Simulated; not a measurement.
## AgNO3: the change of energy above lowest point and pressure with volume scale

All results are calculated. Free energy against uniform scaling of the volume at fixed shape and fractions; periodic cell, basis, potentials, k mesh and filling as listed.

The cell before it is scaled or strained (space group R3m, No. 160):
```
AgNO3
1.0
      2.6066     1.5049     2.8394
     -2.6066     1.5049     2.8394
      0.0000    -3.0099     2.8394
Ag N O
1 1 3
Direct
  0.00000 0.00000 0.00000
  0.42690 0.42690 0.42690
  0.55730 0.15710 0.55730
  0.55730 0.55730 0.15710
  0.15710 0.55730 0.55730
```

Settings of every row: functional PBEsol; dispersion none; potentials PAW; wave cutoff 500 eV; density cutoff 2000 eV; k mesh 6x6x6; k shift 0x0x0; occupations fixed; smearing width 0 eV; spin none.

Limits: minimum outside the range.

```
row  volume scale  V (Å³/atom)  energy above lowest point (meV/atom)  pressure (GPa)
  1        0.9406       12.572                                  91.2           17.97
  2        0.9703       12.969                                     ?               ?
  3             1       13.366                                  25.9            8.81
  4        1.0297       13.763                                   8.7            5.15
  5        1.0594        14.16                                     0            1.98
```

Question: what energy above lowest point and pressure should row 2 give?

Worked fit of energy above lowest point. Take u = (V_r/V)^(2/3) − 1 with V_r = 13.564 Å³ an atom, which is twice the finite (Eulerian) strain; such expansions in the strain, on which the Birch-Murnaghan equation of state is built, carry the rest volume and the bulk modulus. The shown rows have u = 0.05194, 0.00985, -0.00966, -0.02826. Least squares give energy above lowest point = 16.18 + 879.7 × u + 10870 × u² meV/atom; a straight line predicts inner rows, each left out in turn, worse (root mean square 11 against 0.0049 meV/atom). All shown rows lie on it to the printed digit. The withheld row has u = 0.03036, so the fit gives 16.18 + 879.7 × (0.03036) + 10870 × (0.03036)² = 52.9 meV/atom.

The calculation gave 52.9 meV/atom. The fit meets it to the printed digit.

Worked fit of pressure. Take u = (V_r/V)^(2/3) − 1 with V_r = 13.564 Å³ an atom, which is twice the finite (Eulerian) strain; such expansions in the strain, on which the Birch-Murnaghan equation of state is built, carry the rest volume and the bulk modulus. The shown rows have u = 0.05194, 0.00985, -0.00966, -0.02826. Least squares give pressure = 6.916 + 188.05 × u + 476.8 × u² GPa; a straight line predicts inner rows, each left out in turn, worse (root mean square 0.47 against 0.013 GPa). The rows lie off it by 0.00, 0.00, 0.01, 0.00. The withheld row has u = 0.03036, so the fit gives 6.916 + 188.05 × (0.03036) + 476.8 × (0.03036)² = 13.06 GPa.

The calculation gave 13.05 GPa. The fit lies 0.01 GPa (0.063 % of the column's range) above it, one unit of the last digit.

Timing: 5 timed runs behind this (inputs of 5 atoms) took 9.2 to 9.8 s of wall time each (median 9.6 s), on one thread of Arm Neoverse N1. The hosts were shared, and the program was a development build.
